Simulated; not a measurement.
**Stationary points along a deformation path in CsCl**

Theory: DFT PBEsol, scalar-relativistic, plane waves, PAW. The runs took a 420 eV cutoff, a Γ-centred 6×6×6 mesh and Gaussian smearing (0.05 eV). No spin polarisation. Energies are free energies at this smearing, counted from the undisturbed cell; pressure is positive in compression.

Zero of the scan (as given, not relaxed at this level; it stands at -0.7 GPa):

```yaml
crystal:
  lattice:
    - [4.12300, 0.00000, 0.00000]
    - [0.00000, 4.12300, 0.00000]
    - [0.00000, 0.00000, 4.12300]
  atoms:
    - { symbol: Cs, position: [0.00000, 0.00000, 0.00000] }
    - { symbol: Cl, position: [0.50000, 0.50000, 0.50000] }
```

At fixed volume and fractional coordinates, lengths along (0.000, 0.000, 1.000) are scaled against those across it; ρ is that ratio over its starting value. V = 35.044 Å³/atom. Δσ is the stress along the axis less the mean stress across it (compression positive).

| ρ | ΔE (meV/atom) | Δσ (GPa) | space group |
| --- | --- | --- | --- |
| 0.650 | 559.7 | 24.52 | P4/mmm |
| 0.707 | 316.8 | 15.71 | P4/mmm |
| 0.780 | 143.5 | 8.98 | P4/mmm |
| 0.850 | 56.9 | 5.08 | P4/mmm |
| 0.920 | 14.3 | 2.39 | P4/mmm |
| 0.960 | 3.4 | 1.14 | P4/mmm |
| 1.000 | 0.0 | 0.00 | Pm-3m |
| 1.050 | 4.8 | -1.35 | P4/mmm |
| 1.100 | 18.4 | -2.67 | P4/mmm |
| 1.200 | 69.2 | -5.40 | P4/mmm |
| 1.300 | 149.0 | -8.36 | P4/mmm |
| 1.414 | 273.5 | -12.06 | P4/mmm |
| 1.500 | 390.0 | -15.06 | P4/mmm |

Task: How does the stress give the slope of the energy, and where is the energy stationary?

Result: Along the path d ln(length) is 2/3 d ln ρ on the axis and −1/3 d ln ρ across it, so dE/d ln ρ = −(2/3) V Δσ: the energy falls with ρ where Δσ is positive. Δσ vanishes or changes sign at ρ = 1.000 (Pm-3m), a minimum at 0.0 meV/atom. Pairs of stationary points between two samples would go unseen, and could change a minimum read from distant neighbours into a maximum. At ρ = 1.000 the cell is cubic, where symmetry alone makes the stress isotropic and the slope zero.

Task: Which shear constant sets the curvature at ρ = 1?

Result: For a cubic crystal E/V = (2/3) C (ln ρ)² with C = C′ = (C11 − C12)/2, so Δσ = −2C ln ρ. The parabola of Δσ against ln ρ through ρ = 0.960, 1 and 1.050 gives C ≈ 13.9 GPa with the ions clamped, rough because the steps are large. It is the stress–strain coefficient at this cell's pressure of -0.7 GPa, not the zero-pressure constant.

Task: Integrate that slope from ρ = 1 to 0.850 by the trapezoid rule.

Result: With V/N in Å³ and 1 eV/Å³ = 160.2 GPa the slopes at ρ = 1.000, 0.960, 0.920, 0.850 are 0, -167, -349, -741 meV/atom per unit of ln ρ. The steps add 3.4 + 11.0 + 43.1 = 57.5 meV/atom, against 56.9 from the energies; the trapezoid rule misses the curvature of the slope within each step.

Timing: 13 of the runs behind this (PBEsol single point; inputs of 2 atoms) needed 1.2 to 2 s of wall time each (median 1.9 s), on one thread (processor not recorded). The program was a development build.
